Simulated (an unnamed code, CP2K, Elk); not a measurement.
# ScF3: energy against volume and a worked fit

```
Sc F
1.0
     4.01245    0.00000    0.00000
     0.00000    4.01245    0.00000
     0.00000    0.00000    4.01245
Sc F
1 3
Cartesian
  0.0000 0.0000 0.0000
  0.0000 0.0000 2.0062
  0.0000 2.0062 0.0000
  2.0062 0.0000 0.0000
```

The cell was scaled at fixed shape and fractions and run with CP2K, GTH_POTENTIALS Sc GTH-PADE-q11, F GTH-PADE-q7; TZVP-MOLOPT-PBE-GTH basis; LDA, k mesh 7 × 7 × 7 on the cell of 4 atoms, fermi-dirac occupations of 0.0259 eV, no spin polarisation, no spin-orbit coupling. Energies are those that the program minimises, any entropy of the smearing included.

| V (Å³/atom) | energy over the lowest row (meV/atom) |
| --- | --- |
| 15.1809 | 5.22 |
| 15.5039 | ? |
| 15.8269 | 0.00 |
| 16.1499 | 3.98 |
| 16.4729 | 11.73 |
| 16.7959 | 22.86 |
| 17.1189 | 37.01 |

Problem. Fit the third-order Birch-Murnaghan form, give V0, B0 and B′, and predict the energy left open.

Solution. With y = (V0/V)^(2/3), E = E0 + (9 V0 B0/16) [(y - 1)³ B′ + (y - 1)² (6 - 4y)]. Least squares through the rows shown give V0 = 15.6818 Å³/atom, E0 = -0.44 meV, B0 = 106.9 GPa (1 eV/Å³ = 160.218 GPa) and B′ = 4.45, with a largest miss of 0.01 meV. At V = 15.5039 the form with these constants gives 0.25 meV; the run gave 0.25 meV an atom. Other set-ups at this level, from all their volumes (Å³/atom, GPa): Elk, all-electron APW+lo, large basis: V0 15.686, B0 107.6; the unnamed code, all-electron LAPW, scalar-relativistic: V0 15.685, B0 106.5. Measured volume: 16.14 Å³/atom (arxiv:1612.02755), so the fit lies -2.8 % from it. The runs are for a static lattice.

Wall-clock times with 4 atoms in the input: LDA equation of state in the unnamed code, 59 s on 2 threads of Arm Neoverse V1. Each time covers all that its run computed. The hosts were shared, so the times are rough. The unnamed code was a development build.
